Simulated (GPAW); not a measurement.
Here is a GPAW 26.7.0 calculation.

Contents of run.py:

```python
from ase.filters import FrechetCellFilter
from ase.io import read, write
from ase.optimize import BFGS
from gpaw import GPAW, PW

atoms = read('LaS.xyz')

calc = GPAW(mode=PW(800),
            xc='LDA',
            kpts={'size': (8, 8, 8), 'gamma': True},
            occupations={'name': 'fermi-dirac', 'width': 0.05},
            nbands=21,
            convergence={'density': 1e-05, 'forces': 0.0001},
            maxiter=150,
            txt='gpaw.txt')
atoms.calc = calc
opt = BFGS(FrechetCellFilter(atoms), trajectory='relax.traj', logfile='-')
done = opt.run(fmax=0.05, steps=60)
calc.write('gs.gpw')
write('result.traj', atoms)
print('Converged:', done)
print('Cell:', atoms.cell.cellpar().round(4))
print('Volume:', round(atoms.get_volume(), 4))
print(atoms.get_scaled_positions().round(5))
```

The input LaS.xyz:

```xyz
2
Lattice="0.0000000000 2.9270000000 2.9270000000 2.9270000000 0.0000000000 2.9270000000 2.9270000000 2.9270000000 0.0000000000" Properties=species:S:1:pos:R:3 pbc="T T T"
La     0.0000000000      0.0000000000      0.0000000000
S      2.9270000000      2.9270000000      2.9270000000
```

Potentials or basis: the program's PAW data sets (release 1.2.1) made for this functional, pw.

Run with:

```console
$ OMP_NUM_THREADS=1 python run.py
```

Problem. Estimate the relaxed volume.

Solution. 24.00 Å³/atom.

Problem. Estimate the space group after relaxing (to 0.05 Å).

Solution. Fm-3m (No. 225).

Step by step:
```csv
step,energy change (eV),largest force (eV/Å),pressure (GPa),volume (Å³)
1,0.0000,0.0000,-3.67,50.15
2,-0.0121,0.0000,-2.67,49.54
3,-0.0244,0.0000,0.16,47.99
```

Caveat: one-centre terms of the f shell are cut off; the real-space grid changes only in steps as the cell moves. LDA usually gives volumes a few per cent too small.

Cost: the LDA cell relaxation behind this (2 atoms in its input) took 92 s on one thread of Arm Neoverse V1. The host was shared with other jobs.
